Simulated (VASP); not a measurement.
The system is NbRh.

```xyz
4
Lattice="4.5100 0.0000 0.0000 0.0000 2.8130 0.0000 0.0000 0.0000 4.8080" Properties=species:S:1:pos:R:3 pbc="T T T"
Rh    3.3825    1.4065    1.5770
Rh    1.1275    1.4065    3.2310
Nb    3.3825    0.0000    3.9329
Nb    1.1275    0.0000    0.8751
```

| Quantity | Value |
| --- | --- |
| Program | VASP 6.6.1 |
| Task | relaxation of cell and atoms |
| Functional | PBE |
| Potentials or basis | VASP PAW PBE potentials, release 64 (Rh, Nb_pv) |
| Cutoff | 600 eV |
| k mesh | 5 × 7 × 5 |
| Occupations | fermi-dirac, width 0.05 eV |
| Spin | no spin polarisation |

At the start: pressure 12.3 GPa; volume 15.25 Å³/atom.

Problem. How do energy, volume and symmetry change on relaxing?

Solution. Over 11 steps the energy falls by 50.8 meV/atom and the volume is 16.07 Å³/atom (+5.4 %); space group Pmma (No. 51, to 0.05 Å).

The path:
```tsv
step	energy change (eV)	largest force (eV/Å)	pressure (GPa)	volume (Å³)
1	0.0000	0.6859	12.26	61.00
2	0.3474	0.4363	-19.32	71.88
3	-0.1416	0.4892	-1.51	64.55
4	-0.1418	0.4949	-1.05	64.42
5	-0.1770	0.2902	-0.15	64.21
6	-0.1835	0.1987	0.51	64.08
7	-0.1980	0.1231	-0.65	64.45
8	-0.2006	0.0750	-1.34	64.68
9	-0.1952	0.0610	2.72	63.57
10	-0.2028	0.0302	0.05	64.29
11	-0.2031	0.0096	0.05	64.29
```

Final structure:
```cif
data_structure
_symmetry_space_group_name_H-M 'P 1'
_symmetry_Int_Tables_number 1
_cell_length_a 4.5971
_cell_length_b 2.8445
_cell_length_c 4.9168
_cell_angle_alpha 90.000
_cell_angle_beta 90.000
_cell_angle_gamma 90.000
_cell_volume 64.29
loop_
_atom_site_label
_atom_site_type_symbol
_atom_site_fract_x
_atom_site_fract_y
_atom_site_fract_z
_atom_site_occupancy
Rh1 Rh 0.75000 0.50000 0.31232 1
Rh2 Rh 0.25000 0.50000 0.68768 1
Nb1 Nb 0.75000 0.00000 0.80275 1
Nb2 Nb 0.25000 0.00000 0.19725 1
```

Timing: the PBE cell relaxation behind this (4 atoms in its input) needed 7.9 min (wall time) on one MPI rank of AMD EPYC 9R45 (Zen 5). Command: `mpirun -np 1 vasp_std > vasp.out`. The host was shared with other jobs.
